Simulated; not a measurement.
**I: what changed settings do**

The reference input for the program (plane-wave DFT with PAW):

```yaml
crystal:
  lattice:
    - [2.5383465792, -3.7066249365, 0.0]
    - [2.5383465792, 3.7066249365, 0.0]
    - [-1.620874837, 0.0, 2.3810977968]
  atoms:
    - { symbol: I, position: [0.5, 0.5, 0.5] }
basis:
  ecutwfc: 420
kpoints:
  mp_grid: { grid: [4, 4, 6] }
hamiltonian:
  xc: pbe
scf:
  occupations: { method: gaussian, width: 0.1 }
output:
  forces: true
  stress: true
  eigenvalues: true
```

Command:

```bash
dft run input.yaml --threads 1 --pin off --max-ram 1331MiB --backend cpu --events-out ev --progress --plain --runs-dir out
```

The run converges in 6 SCF iterations on 34 irreducible k-points: pressure 1.00 GPa, no gap.

The inputs are trials, many of them unsound on purpose. Their numbers show the effect of the settings and aren't properties of the material. Each trial's input is given as a difference from the reference's; energies are extrapolated to zero smearing where there is one, and pressure is positive in compression. Charged cells sit in a uniform background, and their pressures hang on that convention.

Question: Trial 1 (volume scaled):

```diff
 crystal:
   lattice:
-    - [2.5383465792, -3.7066249365, 0.0]
-    - [2.5383465792, 3.7066249365, 0.0]
-    - [-1.620874837, 0.0, 2.3810977968]
+    - [2.4767917395, -3.6167393765, 0.0]
+    - [2.4767917395, 3.6167393765, 0.0]
+    - [-1.5815686636, 0.0, 2.3233562361]
 kpoints:
-  mp_grid: { grid: [4, 4, 6] }
+  mp_grid: { kspacing: 0.52 }
 scf:
-  occupations: { method: gaussian, width: 0.1 }
+  occupations: { method: tetrahedron_uncorrected }
+  convergence: { dr2_threshold: "1e-5 eV" }
```

How does this run end?

Answer: The run converges in 6 SCF iterations on 34 irreducible k-points: energy 158 meV per atom above the reference, pressure 4.18 GPa, no gap. It warns that the printed bands weren't solved further after the SCF; that the SCF threshold is loose for the forces; that the SCF threshold is loose for the stress.

Question: Trial 2:

```diff
+total_charge: -40
 scf:
+  max_iter: 62
```

What happens?

Answer: The run converges in 16 SCF iterations on 34 irreducible k-points: pressure 1185 GPa (with the neutralising background of the charged cell), no gap.

Question: Trial 3:

```diff
 basis:
-  ecutwfc: 420
+  ecutwfc: 200
 kpoints:
-  mp_grid: { grid: [4, 4, 6] }
+  mp_grid: { kspacing: 0.38 }
 hamiltonian:
-  xc: pbe
+  xc: r2scan
 scf:
+  n_extra_bands: 2
+  mixing: { beta: 0.15 }
+  initial_density: { chi_scale: 0, normalization: atom }
+  max_iter: 90
```

What does the program give?

Answer: The run converges in 7 SCF iterations on 54 irreducible k-points: pressure -1.29 GPa (unreliable at so low a cutoff), no gap. It warns that the cutoff lies under the recommended one, 500 eV for these potentials.

Question: Trial 4:

```diff
 basis:
+  precision: f64
 kpoints:
-  mp_grid: { grid: [4, 4, 6] }
+  mp_grid: { grid: [4, 4, 5] }
 scf:
+  convergence: { dr2_threshold: "1e-2 eV" }
```

What happens?

Answer: The run converges in 6 SCF iterations on 27 irreducible k-points: energy 279 meV per atom above the reference, pressure 2.82 GPa, no gap. It warns that the SCF threshold is loose for the forces; that the SCF threshold is loose for the stress.

Question: Trial 5 (the one atom moved, which only shifts the crystal as a whole):

```diff
 crystal:
   atoms:
-    - { symbol: I, position: [0.5, 0.5, 0.5] }
+    - { symbol: I, position: [0.5984893088, 0.5984893088, 0.5] }
 basis:
-  ecutwfc: 420
+  ecutwfc: "15 Ha"
 hamiltonian:
+  pseudopotentials: { kind: nc }
```

How does this run end?

Answer: The run converges in 8 SCF iterations on 34 irreducible k-points: pressure 0.97 GPa (unreliable at so low a cutoff), no gap, on another set of potentials (valence electrons I 7; in the reference I 17). It warns that the cutoff lies under the recommended one, 952 eV for these potentials.

Question: Trial 6:

```diff
 basis:
+  ecutrho_ratio: 12
 kpoints:
-  mp_grid: { grid: [4, 4, 6] }
+  mp_grid: { grid: [5, 5, 1] }
 output:
+  polarization: {}
```

What happens?

Answer: The program refuses the input:

```text
Error: output.polarization with scf.occupations: <smearing|tetrahedron|explicit> — the Berry phase is that of a manifold of filled bands, the same in number at every k-point — a smearing, tetrahedron or explicit fill defines no such manifold; use scf.occupations.method: fixed on an insulating deck
```

Next try, with these keys changed back:

```diff
 kpoints:
-  mp_grid: { grid: [5, 5, 1] }
+  mp_grid: { grid: [4, 4, 6] }
```

The message stays the same; the change is kept.

Next try, with these keys changed back:

```diff
 output:
-  polarization: {}
```

The run converges in 6 SCF iterations on 34 irreducible k-points: energy 0.01 meV per atom above the reference, pressure 1.00 GPa, no gap.

Wall time of the runs, where recorded: PBE single point (6 runs), 1.9 to 21 s each; r2SCAN single point, 3.9 s. They ran on one thread (processor not recorded). Each time covers all that its run computed. The program was a development build.
